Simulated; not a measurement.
Crystal: BiPt.

```
Bi Pt
1.0
     4.31500    0.00000    0.00000
    -2.15750    3.73690    0.00000
     0.00000    0.00000    5.49000
Bi Pt
2 2
Direct
  0.66667 0.33333 0.75000
  0.33333 0.66667 0.25000
  0.00000 0.00000 0.50000
  0.00000 0.00000 0.00000
```

- Program: an electronic-structure code
- Task: single point
- Functional: PBEsol
- Potentials or basis: all-electron LAPW, scalar-relativistic
- Cutoff: 277 eV (chosen from the basis error)
- Basis error allowed: 0.001 eV/atom
- k mesh: 7 × 7 × 5
- Occupations: fermi-dirac, width 0.05 eV
- Spin: no spin polarisation

On this cell: pressure 2.6 GPa; largest force under 0.003 eV/Å; band gap on the k mesh none (metal or under the smearing width).

The same run follows on a disturbed copy (atoms moved at random, drawn with an rms of 0.05 Å):

```xyz
4
Lattice="4.3150 0.0000 0.0000 -2.1575 3.7369 0.0000 0.0000 0.0000 5.4900" Properties=species:S:1:pos:R:3 pbc="T T T"
Bi    2.1167    1.2923    4.0864
Bi    0.0160    2.4729    1.4191
Pt   -0.0168    0.0002    2.7715
Pt   -0.0090    0.0162   -0.0601
```

What changes?

The energy (extrapolated to zero smearing) moves by +19.2 meV/atom; pressure 3.2 GPa; largest force 1.044 eV/Å; band gap on the k mesh none (metal or under the smearing width).

Forces in eV/Å, atoms in the order of the input:
```
Bi   0.235 -0.341  0.325
Bi  -0.216  0.204 -0.434
Pt   0.018  0.096 -0.934
Pt  -0.037  0.040  1.043
```

Stress tensor (GPa, compression positive):
```
 2.45  0.61  0.12
 0.61  3.92 -0.11
 0.12 -0.11  3.21
```

Caveats: spin-orbit coupling is left out, which moves the levels of the heavy elements.

The runs don't all hold the same shells in valence.

Time and hardware: of two timed runs behind this (PBEsol single point; inputs of 4 atoms), the shorter needed 25 s of wall time and the longer 5.4 min, on 2 threads of Arm Neoverse V2. Launch command: `dft run input.yaml --threads 2 --pin off --max-ram 8192MiB --backend cpu --events-out ev --progress --plain --runs-dir out`. The hosts were shared, and the program was a development build.
